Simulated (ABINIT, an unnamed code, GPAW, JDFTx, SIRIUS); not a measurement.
**One calculation of TaRu, 5 ways**

```xyz
2
Lattice="1.6541 -2.3416 0.0000 1.6541 2.3416 0.0000 0.0000 0.0000 4.1624" Properties=species:S:1:pos:R:3 pbc="T T T"
Ta    1.6541    0.0000    2.0812
Ru    0.0000    0.0000    0.0000
```

The cell comes from a database or a generator and needn't be the stable form of this composition.

Alike in all runs: task single point; functional PBEsol; k mesh 10 × 10 × 7; occupations fermi-dirac, width 0.05 eV; no spin polarisation; no spin-orbit coupling. Pressure is positive in compression and, in plane waves, holds the error of the finite cutoff.

```json
{"program and potentials": "ABINIT, PseudoDojo NC SR PBEsol v0.4.1 standard", "plane-wave cutoff (eV)": "1143", "notes": "-", "pressure (GPa)": "-8.60"}
{"program and potentials": "unnamed code, all-electron LAPW, scalar-relativistic", "plane-wave cutoff (eV)": "-", "notes": "-", "pressure (GPa)": "-8.70"}
{"program and potentials": "SIRIUS, PseudoDojo 0.4.1 PBEsol standard (scalar relativistic)", "plane-wave cutoff (eV)": "1152", "notes": "-", "pressure (GPa)": "-8.60"}
{"program and potentials": "GPAW, PAW data sets generated for this functional", "plane-wave cutoff (eV)": "600", "notes": "-", "pressure (GPa)": "-8.60"}
{"program and potentials": "JDFTx, PseudoDojo-SR-PBEsol-0.4.1-standard with smoothed tails", "plane-wave cutoff (eV)": "1143", "notes": "-", "pressure (GPa)": "-8.60"}
```

The pressure spans -8.70 (unnamed code, all-electron LAPW, scalar-relativistic) to -8.60 GPa (GPAW, PAW data sets generated for this functional), with all-electron results at -8.70.

The functional is the same throughout but for its coding, so the spread measures potentials, basis and numerics; runs on potential files found faulty are left out.

Wall time with 2 atoms in the input: PBEsol single point in the unnamed code, 72 s, on one thread. Time covers all that its run computed. The hosts were shared with other jobs. The unnamed code was a development build.
